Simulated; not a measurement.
## SiO2 with arsenic replacing Si: gradients before and after relaxing the atoms

Start: a supercell of SiO2 (space group R-3) built from a computed structure from the Materials Project (it need not be an observed phase), with all atoms left at the host's positions.

```cif
data_structure
_symmetry_space_group_name_H-M 'P 1'
_symmetry_Int_Tables_number 1
_cell_length_a 8.6313
_cell_length_b 8.6313
_cell_length_c 8.6313
_cell_angle_alpha 92.711
_cell_angle_beta 92.711
_cell_angle_gamma 92.711
_cell_volume 640.79
loop_
_atom_site_label
_atom_site_type_symbol
_atom_site_fract_x
_atom_site_fract_y
_atom_site_fract_z
_atom_site_occupancy
As1 As 0.72918 0.21382 0.00057 1
Si2 Si 0.22918 0.71382 0.50057 1
Si3 Si 0.21382 0.00057 0.72918 1
Si4 Si 0.71382 0.50057 0.22918 1
Si5 Si 0.77082 0.28618 0.49943 1
Si6 Si 0.27082 0.78618 0.99943 1
Si7 Si 0.28618 0.49943 0.77082 1
Si8 Si 0.78618 0.99943 0.27082 1
Si9 Si 0.00057 0.72918 0.21382 1
Si10 Si 0.50057 0.22918 0.71382 1
Si11 Si 0.49943 0.77082 0.28618 1
Si12 Si 0.99943 0.27082 0.78618 1
O13 O 0.32790 0.64213 0.89481 1
O14 O 0.82790 0.14213 0.39481 1
O15 O 0.75924 0.43687 0.39734 1
O16 O 0.25924 0.93687 0.89734 1
O17 O 0.60519 0.17210 0.85787 1
O18 O 0.10519 0.67210 0.35787 1
O19 O 0.17210 0.85787 0.60519 1
O20 O 0.67210 0.35787 0.10519 1
O21 O 0.10266 0.74076 0.06313 1
O22 O 0.60266 0.24076 0.56313 1
O23 O 0.06313 0.10266 0.74076 1
O24 O 0.56313 0.60266 0.24076 1
O25 O 0.43687 0.39734 0.75924 1
O26 O 0.93687 0.89734 0.25924 1
O27 O 0.74076 0.06313 0.10266 1
O28 O 0.24076 0.56313 0.60266 1
O29 O 0.39734 0.75924 0.43687 1
O30 O 0.89734 0.25924 0.93687 1
O31 O 0.85787 0.60519 0.17210 1
O32 O 0.35787 0.10519 0.67210 1
O33 O 0.64213 0.89481 0.32790 1
O34 O 0.14213 0.39481 0.82790 1
O35 O 0.89481 0.32790 0.64213 1
O36 O 0.39481 0.82790 0.14213 1
```

Sites (sets of like atoms) are named by element and the number of their first atom in this list.

Level of theory: DFT, PBE, plane waves and PAW, scalar-relativistic, 420 eV cutoff, Γ-centred 2×2×2 k-points, Fermi–Dirac smearing 0.01 eV, cell charge +1.

The largest force at the start is 2.8 eV/Å. Relaxing the ions at fixed cell moves them by 0.201 Å at most (atom 20, O) and 0.092 Å rms.

| site | atom | moved (Å) | first shell before | first shell after | V_zz before (10²¹ V/m²) | η before |
| --- | --- | --- | --- | --- | --- | --- |
| As | 1 | 0.022 | 4 O at 1.61 Å | 4 O at 1.69–1.70 Å | -3.16 | 0.35 |
| Si2 | 2 | 0.036 | 4 O at 1.61 Å | 4 O at 1.62–1.63 Å | -0.79 | 0.27 |
| Si3 | 3 | 0.057 | 4 O at 1.61 Å | 4 O at 1.62–1.64 Å | -0.78 | 0.41 |
| Si6 | 6 | 0.044 | 4 O at 1.61 Å | 4 O at 1.62–1.63 Å | -0.77 | 0.30 |
| Si7 | 7 | 0.070 | 4 O at 1.61 Å | 4 O at 1.62–1.64 Å | -0.76 | 0.71 |
| Si8 | 8 | 0.089 | 4 O at 1.61 Å | 4 O at 1.61–1.69 Å | 1.89 | 0.56 |
| Si9 | 9 | 0.066 | 4 O at 1.61 Å | 4 O at 1.62–1.64 Å | -0.77 | 0.87 |
| Si10 | 10 | 0.102 | 4 O at 1.61 Å | 4 O at 1.61–1.69 Å | 1.89 | 0.63 |
| Si11 | 11 | 0.074 | 4 O at 1.61 Å | 4 O at 1.61–1.63 Å | -0.89 | 0.59 |
| Si12 | 12 | 0.053 | 4 O at 1.61 Å | 4 O at 1.61–1.69 Å | 1.35 | 0.45 |
| O17 | 17 | 0.183 | 1 As at 1.61 Å, 1 Si at 1.61 Å, angle 149° | 1 Si at 1.69 Å, 1 As at 1.69 Å, angle 140° | 14.22 | 0.13 |
| O20 | 20 | 0.201 | 1 Si at 1.61 Å, 1 As at 1.61 Å, angle 149° | 1 Si at 1.69 Å, 1 As at 1.70 Å, angle 138° | 14.00 | 0.14 |
| O25 | 25 | 0.088 | 2 Si at 1.61 Å, angle 146° | 2 Si at 1.61–1.64 Å, angle 141° | 9.52 | 0.16 |
| O27 | 27 | 0.120 | 1 As at 1.61 Å, 1 Si at 1.61 Å, angle 146° | 1 Si at 1.69 Å, 1 As at 1.69 Å, angle 139° | 14.10 | 0.16 |
| O30 | 30 | 0.186 | 1 Si at 1.61 Å, 1 As at 1.61 Å, angle 146° | 1 Si at 1.69 Å, 1 As at 1.70 Å, angle 136° | 13.82 | 0.17 |

Task: How do the gradients change?

Result: 

```csv
site,atom,V_zz after,η after,change of V_zz
As,1,-2.23,0.30,+0.93
Si2,2,-0.63,0.09,+0.16
Si3,3,0.99,0.49,–
Si6,6,-0.63,0.19,+0.14
Si7,7,0.99,0.43,–
Si8,8,3.23,0.28,+1.34
Si9,9,1.04,0.64,–
Si10,10,3.39,0.25,+1.50
Si11,11,1.08,0.69,–
Si12,12,2.76,0.18,+1.41
O17,17,15.43,0.24,+1.21
O20,20,15.01,0.29,+1.01
O25,25,9.43,0.26,-0.09
O27,27,15.20,0.30,+1.10
O30,30,14.79,0.37,+0.97
```

The largest change of V_zz along a kept axis is on Si10, from 1.89 to 3.39. The whole tensor moves most on O30, by 3.12 along its most changed direction. In per cent, |V_zz| changes by -29 on As, -20 to +104 on Si, -1 to +9 on O (all sites that start above 0.5, bar those whose gradient vanishes or changes sign or whose main axis turns by over 40°). Where |V_zz| stays above 0.1 and the axes keep their order, η moves most on Si10, from 0.63 to 0.25. On Si6 V_xx and V_yy change places (or their axes turn by over 50°), so the two values of η hide a larger change. On Si11, Si3, Si9, Si7 the largest principal value lies along another axis in the second run, so the two V_zz can't be compared directly. The table leaves out 21 of the 36 sites, with |V_zz| up to 9.91; their tensors move by 1.57 at most along any direction. The statements above cover all sites. The host's own positions weren't relaxed first, so part of the change far from the defect can be the host's relaxation.

The defect repeats with the cell of 36 atoms, so it feels its images: sites between two images don't show the values beside a lone defect, and zeros or small values of η there can come from the images' arrangement. O and Si carry a gradient in the pure host already, so the values there aren't the defect's effect alone. A uniform background compensates the cell's charge.
Before: The cell keeps the host's lattice, where the PBE pressure is 6 GPa (in a charged cell this depends on the convention for the mean potential). The neighbours have not yet relaxed around the defect (largest force 2.8 eV/Å), so a real crystal will differ.

Of two timed runs behind this (inputs of 36 atoms), the shorter needed 51 s of wall time and the longer 3 min, on one thread of Intel Xeon at 2.6 GHz (Ice Lake). Launch command: `dft run input.yaml --threads 1 --pin off --max-ram 3072MiB --backend cpu --events-out ev --progress --plain --runs-dir out`. The machines were shared, and the program was a development build.
